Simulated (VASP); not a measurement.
# TaS2 (R3m) in VASP: further runs

One crystal, TaS2, is run at these levels: PBEsol, PBE; tasks: core levels, phonons, optical spectrum, density of states, electric field gradients.

Everything below comes from runs of VASP 6.6.1. Logs are shortened: lines on timing, memory, paths and dates and some standing lists are left out, and cuts for length are marked.

## 1. Starting point

Symmetry: R3m, No. 160, trigonal system. The conventional cell has a = 3.338 Å, b = 3.338 Å, c = 18.985 Å, α = 90.00°, β = 90.00°, γ = 120.00°. Ta (site symmetry 3m) is surrounded by 6 S at 2.47 Å. Around S (site symmetry 3m) lie 3 Ta at 2.47 Å. Around S (site symmetry 3m) lie 3 Ta at 2.47 Å.

Measurements of this composition are mostly on another form, of space group No. 194.

## 2. Core levels, PBEsol

Contents of INCAR:

```
  PREC = Accurate
  ENCUT = 520
  EDIFF = 1E-7
  ISMEAR = 0
  SIGMA = 0.02
  LREAL = F
  LASPH = T
  NELM = 100
  ALGO = Normal
  ISIF = 2
  LWAVE = F
  LCHARG = F
  GGA = PS
  ICORELEVEL = 1
```

Contents of KPOINTS:

```
Automatic mesh
0
Gamma
  9 9 9
```

Contents of POSCAR:

```
TaS2
1.0
    1.6688130158      0.9634896439      6.3284135830
   -1.6688130158      0.9634896439      6.3284135830
    0.0000000000     -1.9269792878      6.3284135830
Ta S
1 2
Direct
    0.1667489900      0.1667489900      0.1667489900
    0.4184459300      0.4184459300      0.4184459300
    0.5818050800      0.5818050800      0.5818050800
```

Potentials or basis: VASP PAW PBE potentials, release 64 (Ta_pv, S).

Started as:

```console
$ cat potpaw_PBE.64/Ta_pv/POTCAR potpaw_PBE.64/S/POTCAR > POTCAR
$ mpirun -np 1 vasp_std > vasp.out
```

OUTCAR:

```text
PREC = Accurate
   ENCUT = 520
   EDIFF = 1E-7
   ISMEAR = 0
   LREAL = F
   LASPH = T
   NELM = 100
   ISIF = 2
   GGA = PS

 ion  position               nearest neighbor table
   1  0.167  0.167  0.167-   2 2.47   2 2.47   2 2.47   3 2.47   3 2.47   3 2.47
   2  0.418  0.418  0.418-   1 2.47   1 2.47   1 2.47
   3  0.582  0.582  0.582-   1 2.47   1 2.47   1 2.47

  LATTYP: Found a trigonal (rhomboedric) cell.
 ALAT       =     6.6152904436
 COS(alpha) =     0.8727237066

  Lattice vectors:

 A1 = (   1.6688130158,   0.9634896439,   6.3284135830)
 A2 = (  -1.6688130158,   0.9634896439,   6.3284135830)
 A3 = (   0.0000000000,  -1.9269792878,   6.3284135830)

Analysis of symmetry for initial positions (statically):
=====================================================================
 Subroutine PRICEL returns:
 Original cell was already a primitive cell.

 Routine SETGRP: Setting up the symmetry group for a
 trigonal (rhombohedral) supercell.

 Subroutine GETGRP returns: Found  6 space group operations
 (whereof  6 operations were pure point group operations)
 out of a pool of 12 trial point group operations.

The static configuration has the point symmetry C_3v.

Analysis of symmetry for dynamics (positions and initial velocities):
=====================================================================
 Subroutine PRICEL returns:
 Original cell was already a primitive cell.

 Routine SETGRP: Setting up the symmetry group for a
 trigonal (rhombohedral) supercell.

 Subroutine GETGRP returns: Found  6 space group operations
 (whereof  6 operations were pure point group operations)
 out of a pool of 12 trial point group operations.

The dynamic configuration has the point symmetry C_3v.

 Subroutine INISYM returns: Found  6 space group operations
 (whereof  6 operations are pure point group operations),
 and found     1 'primitive' translations

----------------------------------------------------------------------------------------

                                     Primitive cell

  volume of cell :      61.0521

  direct lattice vectors                    reciprocal lattice vectors
     1.668813016  0.963489644  6.328413583     0.299614154  0.172982312  0.052672495
    -1.668813016  0.963489644  6.328413583    -0.299614154  0.172982312  0.052672495
     0.000000000 -1.926979288  6.328413583     0.000000000 -0.345964625  0.052672495

  length of vectors
     6.615290444  6.615290444  6.615290444     0.349951302  0.349951302  0.349951302

[... 101 lines left out ...]
     AMIX     =   0.40;   BMIX     =  1.00
     AMIX_MAG =   1.60;   BMIX_MAG =  1.00
  volume/ion in A,a.u.               =      20.35       137.33
  Fermi-wavevector in a.u.,A,eV,Ry     =   1.182362  2.234340 19.020674  1.397980
  Thomas-Fermi vector in A             =   2.318618
   LORBIT       =      0    0 simple, 1 ext, 2 COOP (PROOUT), +10 PAW based schemes
   GGA     = PS    functional components
   LHFCALC =     F    Hartree Fock is set to
   AEXX    =    0.0000 exact exchange contribution
   IVDW    =     0    specifies the selected vdW correction
   LEPSILON=     F    determine dielectric tensor
   LRPA    =     F    only Hartree local field effects (RPA)
 non-spin polarized calculation
 Gauss-broadening in eV      SIGMA  =   0.02
  energy-cutoff  :      520.00
  volume of cell :       61.05
 maximum number of plane-waves:      1667
 NGX is ok and might be reduce to    50
   NGX = 25   NGY = 25   NGZ = 25

 number of electron      23.0000001 magnetization

 Free energy of the ion-electron system (eV)
  ---------------------------------------------------
  ext. energy  EPLUGINS =         0.00000000
  ---------------------------------------------------
  free energy    TOTEN  =       -24.62400362 eV

  energy without entropy =      -24.62331024  energy(sigma->0) =      -24.62365693

 the core state eigenenergies are
   1-  1s -67334.0526  2s -11559.8040  2p -10126.9819  3s  -2641.3155  3p  -2215.3577
       3d  -1719.0947  4s   -531.3447  4p   -391.6588  4d   -213.0456  4f    -15.6676
       5s    -63.8108
   2-  1s  -2395.0390  2s   -201.1204  2p   -145.8925
   3-  1s  -2395.0341  2s   -201.1157  2p   -145.8877

 E-fermi :   4.0087     XC(G=0): -10.2974

 val. band max:        3.9974706683   @ k =   0.4444   0.2222   0.0000
 cond. band min:       4.0141655671   @ k =  -0.1111   0.3333   0.1111
 fundamental gap:      0.0166948988
 Fermi energy:         4.0087155665

 k-point     1 :       0.0000    0.0000    0.0000
  band No.  band energies     occupation
      1     -30.3907      2.00000
      2     -30.2831      2.00000
      3     -30.2831      2.00000
      4     -10.0451      2.00000
      5      -8.2106      2.00000
      6      -1.9611      2.00000
      7       1.5880      2.00000
      8       1.5880      2.00000
      9       2.7202      2.00000
     10       2.7202      2.00000
     11       3.5897      2.00000
     12       4.7838      0.00000
     13       7.2817      0.00000
     14       7.2817      0.00000
[... 256 lines left out ...]
      1     -30.5141      2.00000
      2     -30.3844      2.00000
      3     -30.3391      2.00000
      4      -8.4717      2.00000
      5      -7.8952      2.00000
      6      -0.9696      2.00000
      7      -0.2068      2.00000
      8       0.1326      2.00000
      9       1.1898      2.00000
     10       1.5643      2.00000
     11       2.8136      2.00000
     12       3.9975      1.57346
     13       7.0775      0.00000
     14       7.7935      0.00000

------------------------ aborting loop because EDIFF is reached ----------------------------------------

  FORCE on cell =-STRESS in cart. coord.  units (eV):
  Direction    XX          YY          ZZ          XY          YZ          ZX
  --------------------------------------------------------------------------------------
  -------------------------------------------------------------------------------------
  Total       -1.3514181     -1.3514181     -0.3871983      0.0000000      0.0000000      0.0000000
  in kB      -35.4649612    -35.4649612    -10.1611590      0.0000000      0.0000000      0.0000000
  external PRESSURE =     -27.0303604 kB  Pullay stress =       0.0000000 kB

 VOLUME and BASIS-vectors are now :
 -----------------------------------------------------------------------------
  energy-cutoff  :      520.00
  volume of cell :       61.05
      direct lattice vectors                 reciprocal lattice vectors
     1.668813016  0.963489644  6.328413583     0.299614154  0.172982312  0.052672495
    -1.668813016  0.963489644  6.328413583    -0.299614154  0.172982312  0.052672495
     0.000000000 -1.926979288  6.328413583     0.000000000 -0.345964625  0.052672495

 POSITION                                       TOTAL-FORCE (eV/Angst)
 -----------------------------------------------------------------------------------
      0.00000      0.00000      3.16577         0.000000     -0.000000      0.000678
      0.00000      0.00000      7.94430         0.000000      0.000000      0.055819
      0.00000      0.00000     11.04571         0.000000     -0.000000     -0.056497
 -----------------------------------------------------------------------------------
    total drift:                                0.000000      0.000000     -0.000110

  FREE ENERGIE OF THE ION-ELECTRON SYSTEM (eV)
  ---------------------------------------------------
  free  energy   TOTEN  =       -24.6240036190 eV

  energy  without entropy=      -24.6233102409  energy(sigma->0) =      -24.62365693
```

OSZICAR:

```text
N       E                     dE             d eps       ncg     rms          rms(c)
DAV:   1     0.153851591137E+03    0.15385E+03   -0.12017E+04  2550   0.139E+03
DAV:   2    -0.188158593066E+02   -0.17267E+03   -0.17102E+03  3236   0.323E+02
DAV:   3    -0.260164757705E+02   -0.72006E+01   -0.71315E+01  3397   0.637E+01
DAV:   4    -0.261086741166E+02   -0.92198E-01   -0.92094E-01  3435   0.786E+00
DAV:   5    -0.261105689351E+02   -0.18948E-02   -0.18943E-02  3471   0.106E+00    0.193E+01
DAV:   6    -0.247649768752E+02    0.13456E+01   -0.66234E+00  3185   0.169E+01    0.100E+01
DAV:   7    -0.246422366644E+02    0.12274E+00   -0.77257E-01  3146   0.542E+00    0.403E+00
DAV:   8    -0.246261897406E+02    0.16047E-01   -0.13168E-01  3345   0.263E+00    0.798E-01
DAV:   9    -0.246241916902E+02    0.19981E-02   -0.66900E-03  3252   0.640E-01    0.380E-01
DAV:  10    -0.246239530830E+02    0.23861E-03   -0.31495E-03  3376   0.385E-01    0.800E-02
DAV:  11    -0.246239784164E+02   -0.25333E-04   -0.20789E-04  3110   0.102E-01    0.321E-02
DAV:  12    -0.246240020661E+02   -0.23650E-04   -0.37566E-05  3425   0.491E-02    0.130E-02
DAV:  13    -0.246240031466E+02   -0.10805E-05   -0.11794E-05  3334   0.249E-02    0.283E-03
DAV:  14    -0.246240035794E+02   -0.43279E-06   -0.92405E-07  3390   0.720E-03    0.253E-03
DAV:  15    -0.246240036190E+02   -0.39597E-07   -0.11851E-07  2770   0.226E-03
   1 F= -.24624004E+02 E0= -.24623657E+02  d E =-.693378E-03
```

It took 2.2 min on 1 thread of Intel Xeon 6975P-C (Granite Rapids), shared host; peak memory 0.37 GiB.

Results:

* Free energy: -24.6240 eV
* Pressure: -2.7 GPa
* Largest force: 0.056 eV/Å
* Band gap on the k mesh: none (metal or under the smearing width)

Forces on the atoms (eV/Å):
```
Ta   0.000  0.000  0.001
S    0.000  0.000  0.056
S    0.000  0.000 -0.056
```

Levels at points of the mesh, in eV from the Fermi level:
| k point | band 7 | band 8 | band 9 | band 10 | band 11 | band 12 | band 13 | band 14 | band 15 |
| --- | --- | --- | --- | --- | --- | --- | --- | --- | --- |
| (0.00, 0.00, 0.00) | -2.42 | -2.42 | -1.29 | -1.29 | -0.42 | 0.78 | 3.27 | 3.27 | 3.50 |

Core levels (eV, on the scale of the bands):
```tsv
atom	levels
1 Ta	1s -67334.1, 2s -11559.8, 2p -10127.0, 3s -2641.3, 3p -2215.4, 3d -1719.1, 4s -531.3, 4p -391.7, 4d -213.0, 4f -15.7, 5s -63.8
2 S	1s -2395.0, 2s -201.1, 2p -145.9
3 S	1s -2395.0, 2s -201.1, 2p -145.9
```

Caveat: the PAW data sets were made with another functional, which shifts forces and pressure a little. The run has no spin-orbit coupling, so splittings on Ta are missing.

## 3. Phonons, PBEsol

POSCAR is that of step 2.

Contents of INCAR.step1:

```
SYSTEM = TaS2
PREC = Accurate
ENCUT = 600
EDIFF = 1E-8
ISMEAR = 0
SIGMA = 0.02
LREAL = .FALSE.
LASPH = .TRUE.
NELM = 100
ALGO = Normal
ISIF = 3
LWAVE = .FALSE.
LCHARG = .FALSE.
GGA = PS
IBRION = 2
NSW = 40
EDIFFG = -0.002
```

Contents of INCAR.step2:

```
SYSTEM = TaS2
PREC = Accurate
ENCUT = 600
EDIFF = 1E-8
ISMEAR = 0
SIGMA = 0.02
LREAL = .FALSE.
LASPH = .TRUE.
NELM = 100
ALGO = Normal
ISIF = 2
LWAVE = .FALSE.
LCHARG = .FALSE.
GGA = PS
IBRION = 6
NFREE = 2
POTIM = 0.015
NSW = 1
```

Contents of KPOINTS:

```
Automatic mesh
0
G
  7 7 7
  0 0 0
```

Potentials or basis: VASP PAW PBE potentials, release 64 (Ta_pv, S).

Started as:

```console
$ cat potpaw_PBE.64/Ta_pv/POTCAR potpaw_PBE.64/S/POTCAR > POTCAR
$ cp INCAR.step1 INCAR
$ mpirun -np 1 vasp_std > vasp.out
$ cp CONTCAR POSCAR
$ cp INCAR.step2 INCAR
$ mpirun -np 1 vasp_std > vasp.out
```

OUTCAR:

```text
SYSTEM = TaS2
   PREC = Accurate
   ENCUT = 600
   EDIFF = 1E-8
   ISMEAR = 0
   LREAL = .FALSE.
   LASPH = .TRUE.
   NELM = 100
   ISIF = 2
   GGA = PS
   IBRION = 6
   NFREE = 2
   POTIM = 0.015
   NSW = 1

 ion  position               nearest neighbor table
   1  0.167  0.167  0.167-   2 2.46   2 2.46   2 2.46   3 2.46   3 2.46   3 2.46
   2  0.416  0.416  0.416-   1 2.46   1 2.46   1 2.46
   3  0.585  0.585  0.585-   1 2.46   1 2.46   1 2.46

  LATTYP: Found a trigonal (rhomboedric) cell.
 ALAT       =     6.4497634789
 COS(alpha) =     0.8695939634

  Lattice vectors:

 A1 = (   1.6469394739,   0.9508609486,   6.1630270777)
 A2 = (  -1.6469394739,   0.9508609486,   6.1630270777)
[... 826 lines left out ...]
  Total        0.1466081      0.1466081      0.4268678      0.0000000      0.0000000      0.0000000
  in kB        4.0562864      4.0562864     11.8103840      0.0000000      0.0000000      0.0000000
  external PRESSURE =       6.6409856 kB  Pullay stress =       0.0000000 kB
[... 18 lines left out ...]
  FREE ENERGIE OF THE ION-ELECTRON SYSTEM (eV)
  ---------------------------------------------------
  free  energy   TOTEN  =       -24.6469146073 eV

  energy  without entropy=      -24.6464550815  energy(sigma->0) =      -24.64668484

 INTERNAL STRAIN TENSORS FROM DISPLACED ATOMS
 ============================================

 INTERNAL STRAIN TENSOR FOR ION    1 for displacements in x,y,z  (eV/Angst):
          X           Y           Z          XY          YZ          ZX
  --------------------------------------------------------------------------------
  x     0.00000    -0.00000    -0.00000    -5.97648     0.00000     0.18280
  y    -5.97648     5.97648     0.00000     0.00000     0.18280     0.00000
  z    -0.18237    -0.18237     0.77372     0.00000    -0.00000     0.00000

 INTERNAL STRAIN TENSOR FOR ION    3 for displacements in x,y,z  (eV/Angst):
          X           Y           Z          XY          YZ          ZX
  --------------------------------------------------------------------------------
  x    -0.00000     0.00000     0.00000     2.83716     0.00000    -9.31713
  y     2.83716    -2.83716     0.00000     0.00000    -9.31713    -0.00000
  z    -9.50381    -9.50381   -28.26313     0.00000     0.00000     0.00000

 Eigenvectors and eigenvalues of the dynamical matrix
 ----------------------------------------------------

   1 f  =   11.854476 THz    74.483867 2PiTHz  395.422745 cm-1    49.026150 meV
             X         Y         Z           dx          dy          dz
      0.000000  0.000000  3.082327    -0.000000    0.000000   -0.000645
      0.000000  0.000000  7.687415     0.000000   -0.000000   -0.706598
      0.000000  0.000000 10.807016     0.000000   -0.000000    0.707615
[... 43 lines left out ...]
   9 f/i=    0.121528 THz     0.763583 2PiTHz    4.053739 cm-1     0.502599 meV
             X         Y         Z           dx          dy          dz
      0.000000  0.000000  3.082327     0.148815   -0.838961   -0.000000
      0.000000  0.000000  7.687415     0.064536   -0.363828   -0.000000
      0.000000  0.000000 10.807016     0.064755   -0.365062   -0.000000

 ELASTIC MODULI CONTR FROM IONIC RELAXATION (kBar)
 Direction    XX          YY          ZZ          XY          YZ          ZX
 --------------------------------------------------------------------------------
 XX        -339.2677   -212.4445   -802.1545     -0.0000      3.9101     -0.0000
 YY        -212.4445   -339.2677   -802.1545      0.0000     -3.9101     -0.0000
 ZZ        -802.1545   -802.1545  -2334.6595      0.0000      0.0000     -0.0000
 XY          -0.0000      0.0000      0.0000    -63.4116     -0.0000      3.9100
 YZ           3.9101     -3.9101      0.0000     -0.0000   -757.7424      0.0000
 ZX          -0.0000     -0.0000     -0.0000      3.9100      0.0000   -757.7420
 --------------------------------------------------------------------------------
```

Wall time 48 min (1 thread of Intel Xeon 6975P-C (Granite Rapids), shared host); peak memory 0.59 GiB.

What came out:

```
Relaxed volume                                          : 19.30 Å³/atom
Relaxed cell                                            : a = 6.450 Å, b = 6.450 Å, c = 6.450 Å, α = 29.59°, β = 29.59°, γ = 29.59°
Space group after relaxing (to 0.05 Å)                  : R3m (No. 160)
Highest phonon frequency at Γ, LO-TO splitting left out : 395 cm⁻¹
```

Step by step:
| step | energy change (eV) | largest force (eV/Å) | pressure (GPa) | volume (Å³) |
| --- | --- | --- | --- | --- |
| 1 | 0.0000 | 0.0713 | -2.67 | 61.05 |
| 2 | 0.0079 | 0.6042 | 4.31 | 58.10 |
| 3 | -0.0138 | 0.2187 | 0.25 | 59.72 |
| 4 | -0.0161 | 0.0470 | -0.23 | 59.58 |
| 5 | -0.0166 | 0.0329 | -0.09 | 59.62 |
| 6 | -0.0168 | 0.0371 | -0.03 | 59.53 |
| 7 | -0.0172 | 0.0623 | 0.18 | 59.27 |
| 8 | -0.0176 | 0.1140 | 0.60 | 58.74 |
| 9 | -0.0176 | 0.1129 | 0.59 | 58.74 |
| 10 | -0.0177 | 0.1093 | 0.58 | 58.71 |
| 11 | -0.0179 | 0.1022 | 0.54 | 58.65 |
| 12 | -0.0183 | 0.0881 | 0.48 | 58.54 |
| 13 | -0.0188 | 0.0618 | 0.35 | 58.33 |
| 14 | -0.0192 | 0.0707 | 0.10 | 57.89 |
| 15 | -0.0194 | 0.0496 | 0.07 | 57.89 |
| 16 | -0.0195 | 0.0124 | -0.01 | 57.91 |
| 17 | -0.0195 | 0.0128 | -0.01 | 57.91 |
| 18 | -0.0196 | 0.0062 | 0.01 | 57.90 |
| 19 | -0.0196 | 0.0030 | 0.02 | 57.90 |
| 20 | -0.0196 | 0.0043 | 0.04 | 57.90 |
| 21 | -0.0196 | 0.0019 | 0.02 | 57.90 |
| 22 | -0.0196 | 0.0014 | 0.01 | 57.91 |

Final structure:
```yaml
crystal:
  lattice:
    - [1.64694, 0.95086, 6.16303]
    - [-1.64694, 0.95086, 6.16303]
    - [0.00000, -1.90172, 6.16303]
  atoms:
    - { symbol: Ta, position: [0.16671, 0.16671, 0.16671] }
    - { symbol: S, position: [0.41578, 0.41578, 0.41578] }
    - { symbol: S, position: [0.58451, 0.58451, 0.58451] }
```

Phonon frequencies in cm⁻¹ (negative: imaginary):
| q point | frequencies |
| --- | --- |
| (0.000, 0.000, 0.000) | -4 -4 0 228 228 291 291 353 395 |

Caveat: the PAW data sets were made with another functional, which shifts forces and pressure a little. Spin-orbit coupling is left out, which matters for the levels of Ta.

(Continued in part 2 of 3.)
